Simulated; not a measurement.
# Two inputs for KB₆H₆

This input was run with an electronic-structure code:

```yaml
crystal:
  lattice:
    - [0.0, 5.3145, 5.3145]
    - [5.3145, 0.0, 5.3145]
    - [5.3145, 5.3145, 0.0]
  atoms:
    - { symbol: K, position: [0.25, 0.25, 0.25] }
    - { symbol: K, position: [0.75, 0.75, 0.75] }
    - { symbol: B, position: [0.2187416499, 0.9477922423, 0.0522077577] }
    - { symbol: B, position: [0.9477922423, 0.2187416499, 0.7812583501] }
    - { symbol: B, position: [0.7812583501, 0.0522077577, 0.9477922423] }
    - { symbol: B, position: [0.0522077577, 0.7812583501, 0.2187416499] }
    - { symbol: B, position: [0.0522077577, 0.2187416499, 0.9477922423] }
    - { symbol: B, position: [0.7812583501, 0.9477922423, 0.2187416499] }
    - { symbol: B, position: [0.9477922423, 0.7812583501, 0.0522077577] }
    - { symbol: B, position: [0.2187416499, 0.0522077577, 0.7812583501] }
    - { symbol: B, position: [0.9477922423, 0.0522077577, 0.2187416499] }
    - { symbol: B, position: [0.2187416499, 0.7812583501, 0.9477922423] }
    - { symbol: B, position: [0.0522077577, 0.9477922423, 0.7812583501] }
    - { symbol: B, position: [0.7812583501, 0.2187416499, 0.0522077577] }
    - { symbol: H, position: [0.3738973365, 0.9084917715, 0.0915082285] }
    - { symbol: H, position: [0.9084917715, 0.3738973365, 0.6261026635] }
    - { symbol: H, position: [0.6261026635, 0.0915082285, 0.9084917715] }
    - { symbol: H, position: [0.0915082285, 0.6261026635, 0.3738973365] }
    - { symbol: H, position: [0.0915082285, 0.3738973365, 0.9084917715] }
    - { symbol: H, position: [0.6261026635, 0.9084917715, 0.3738973365] }
    - { symbol: H, position: [0.9084917715, 0.6261026635, 0.0915082285] }
    - { symbol: H, position: [0.3738973365, 0.0915082285, 0.6261026635] }
    - { symbol: H, position: [0.9084917715, 0.0915082285, 0.3738973365] }
    - { symbol: H, position: [0.3738973365, 0.6261026635, 0.9084917715] }
    - { symbol: H, position: [0.0915082285, 0.9084917715, 0.6261026635] }
    - { symbol: H, position: [0.6261026635, 0.3738973365, 0.0915082285] }
kpoints:
  mp_grid: { grid: [5, 5, 5] }
scf:
  occupations: { method: fermi_dirac, width: 0.05 }
  n_extra_bands: 16
  algorithm: direct_min
hamiltonian:
  xc: pbe
  pseudopotentials: { kind: paw }
output:
  forces: true
  stress: true
  populations: true
  efg:
    quadrupole_moments_barn: { K: 0.0603, B: 0.04059, H: 0.00285783 }
    contact_densities: true
total_charge: 1
```

```sh
dft run input.yaml --threads 1 --pin off --max-ram 2560MiB --backend cpu --events-out ev --progress --plain --runs-dir out
```

It converged. Of its output the block on the nuclei alone is shown, without the SCF iterations, energies, forces and stress (one atom of each set):

```
--- PAW observables at the nuclei: V_zz in 10²¹ V/m², potentials from the cell's mean, atoms counted from 1 ---
  atom   1  K  V_zz =    -0.000000   η = 0.0000   by run symmetry: forbidden   C_q = -0.0000 MHz
            electrostatic potential = -2060.415402 V   contact ρ = 34766.018361 e/Å³
  atom   3  B  V_zz =    -0.774920   η = 0.0869   by run symmetry: allowed   C_q = -0.7606 MHz
            electrostatic potential = -318.634864 V   contact ρ = 486.191578 e/Å³
  atom  15  H  V_zz =    +1.922892   η = 0.0583   by run symmetry: allowed   C_q = +0.1329 MHz
            electrostatic potential = -37.265951 V   contact ρ = 3.106677 e/Å³
```

**Question.** Can these gradients be trusted, and how do they compare with a run on standard settings?

**Answer.** Only as results of these settings. Against the standard input the change is `total_charge`: not typed → 1; `scf.n_extra_bands`: not typed → 16; `scf.algorithm`: not typed → direct_min. A site carries the number of its first atom; V_zz in 10²¹ V/m².

```csv
site,atom,V_zz standard,η standard,V_zz here,η here
B,3,-0.73,0.08,-0.77,0.09
H,15,1.92,0.06,1.92,0.06
```

The largest change of V_zz is on B, from -0.73 to -0.77. On B V_xx and V_yy change places (or their axes turn by over 50°), so the two values of η hide a larger change. Sites without a gradient aren't listed. The changed cell holds a charge of +1 on a uniform background, so it isn't the neutral crystal. It has an odd number of electrons and no spin polarisation, so the extra carrier is shared by both spins and spread out, where a real one carries spin and can localise. The gap no longer holds the Fermi energy in the changed run, so its gradients also hang on the k-mesh and the smearing.

Run times: of two timed runs behind this (inputs of 26 atoms), the shorter took 41 s of wall time and the longer 49 s, on one thread of AMD EPYC 7R43 (Zen 3). The hosts were shared with other jobs. The program was a development build.
